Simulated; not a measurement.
# WN2: band structure with r2SCAN

WN2:

```
CELL_PARAMETERS angstrom
1.44500 0.83427 5.46667
-1.44500 0.83427 5.46667
0.00000 -1.66854 5.46667
ATOMIC_POSITIONS crystal
W 0.00000 0.00000 0.00000
N 0.82300 0.82300 0.82300
N 0.17700 0.17700 0.17700
```

```yaml
Program: an electronic-structure code
Task: band structure
Functional: r2SCAN
Potentials_or_basis: built-in PAW
Cutoff: "500 eV (not typed: the program's choice for these potentials)"
k_mesh: 11 × 11 × 11
Occupations: fermi-dirac, width 0.05 eV
Spin: no spin polarisation
Path: "[[\"G\", \"L\", \"B1\"], [\"B\", \"Z\", \"G\", \"X\"], [\"Q\", \"F\", \"P1\", \"Z\"], [\"L\", \"P\"]]"
Points_for_each_segment_of_the_path: 14
```

```yaml
Pressure: -22.9 GPa
Largest_force: 0.423 eV/Å
Band_gap_on_the_k_mesh: none (metal or under the smearing width)
```

Forces on the atoms (eV/Å):
```
W    0.000  0.000  0.000
N    0.000  0.000 -0.423
N    0.000  0.000  0.423
```

Stress tensor (GPa, compression positive):
```
-25.16   0.00   0.00
  0.00 -25.16   0.00
  0.00   0.00 -18.39
```

Levels at the corners of the path, in eV from the Fermi level:
```
point  band 8  band 9  band 10  band 11  band 12  band 13  band 14  band 15  band 16  band 17
    Γ   -5.42   -5.42    -4.77    -0.88    -0.31    -0.31     2.04     2.43     2.43     2.55
    L   -5.10   -4.31    -3.84    -1.18    -0.51     1.16     1.50     2.79     4.75     6.11
   B1   -4.33   -3.77    -1.45    -1.21    -0.45    -0.41     1.54     3.03     3.57     6.60
    B   -4.33   -3.77    -1.45    -1.21    -0.45    -0.41     1.54     3.03     3.57     6.60
    Z   -5.41   -5.41    -4.85    -0.34    -0.34     0.17     1.77     2.37     2.37     2.61
    Γ   -5.42   -5.42    -4.77    -0.88    -0.31    -0.31     2.04     2.43     2.43     2.55
    X   -4.26   -3.80    -1.35    -1.29    -0.60    -0.28     1.52     3.18     3.43     6.62
    Q   -4.26   -3.80    -1.35    -1.29    -0.60    -0.28     1.52     3.18     3.43     6.62
    F   -5.84   -3.94    -2.60    -2.27    -0.69     1.34     2.02     3.12     4.74     5.92
   P1   -5.74   -3.95    -3.23    -1.77    -0.43     1.38     1.58     3.12     4.70     5.96
    Z   -5.41   -5.41    -4.85    -0.34    -0.34     0.17     1.77     2.37     2.37     2.61
    L   -5.10   -4.31    -3.84    -1.18    -0.51     1.16     1.50     2.79     4.75     6.11
    P   -5.74   -3.95    -3.23    -1.77    -0.43     1.38     1.58     3.12     4.70     5.96
```

It took 8.3 s on 2 threads of Arm Neoverse V2, on a shared host, peak memory 0.5 GiB.

Caveat: so large a pressure means that the cell lies far from this level's equilibrium, or that cutoff or potentials fall short; spin-orbit coupling is left out, which moves the levels of the heavy elements; the PAW data sets come from PBE, with cores solved anew for the run's functional, which leaves a small shift of forces and pressure.
